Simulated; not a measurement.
Crystal: CrAgS2.

```
Ag Cr S
1.0
     1.74870    1.00961    6.82700
    -1.74870    1.00961    6.82700
     0.00000   -2.01922    6.82700
Ag Cr S
1 1 2
Direct
  0.84400 0.84400 0.84400
  0.00000 0.00000 0.00000
  0.26590 0.26590 0.26590
  0.72870 0.72870 0.72870
```

```yaml
Program: an electronic-structure code
Task: relaxation of cell and atoms
Functional: BLYP
Dispersion: D4
Potentials_or_basis: built-in PAW
Cutoff: "420 eV (not typed: the program's choice for these potentials)"
k_mesh: 9 × 9 × 9
Occupations: fermi-dirac, width 0.05 eV
Spin: collinear spin, ferromagnetic start
Starting_moments: "[0.0, 3.0, 0.0, 0.0] μB"
```

At the start: volume 18.08 Å³/atom.

Where does the relaxation end?

It ends after 5 steps and the volume is 17.96 Å³/atom (-0.7 %); space group R3m (No. 160, to 0.05 Å); moment 3.00 μB per cell.

Step by step:
| step | energy change (eV) | largest force (eV/Å) | volume (Å³) |
| --- | --- | --- | --- |
| 1 | 0.0000 | 0.5142 | 72.32 |
| 2 | -0.0119 | 0.1030 | 72.00 |
| 3 | -0.0133 | 0.0136 | 71.77 |
| 4 | -0.0134 | 0.0032 | 71.83 |
| 5 | -0.0133 | 0.0032 | 71.83 |

Final structure:
```
Ag Cr S
1.0
     1.74234    1.00594    6.83056
    -1.74234    1.00594    6.83056
     0.00000   -2.01188    6.83056
Ag Cr S
1 1 2
Cartesian
  0.0000 0.0000 17.3116
  0.0000 0.0000 -0.0084
  0.0000 0.0000 5.4661
  0.0000 0.0000 14.9066
```

Caveat: the plane-wave basis is chosen anew once the cell has moved, so the energies of steps on either side of that aren't comparable; a cell with one magnetic atom can't hold antiferromagnetic order, which such compounds often take; the PAW data sets come from PBE, with cores solved anew for the run's functional, which leaves a small shift of forces and pressure.

Run time: the BLYP+D4 cell relaxation behind this (4 atoms in its input) took 29 s of wall time on 2 threads of AMD EPYC 9R45 (Zen 5), with a peak memory of 0.62 GiB. The command was `dft run input.yaml --threads 2 --pin off --max-ram 5632MiB --backend cpu --events-out ev --progress --plain --runs-dir out`. The host was shared, so the time is rough. The program was a development build.
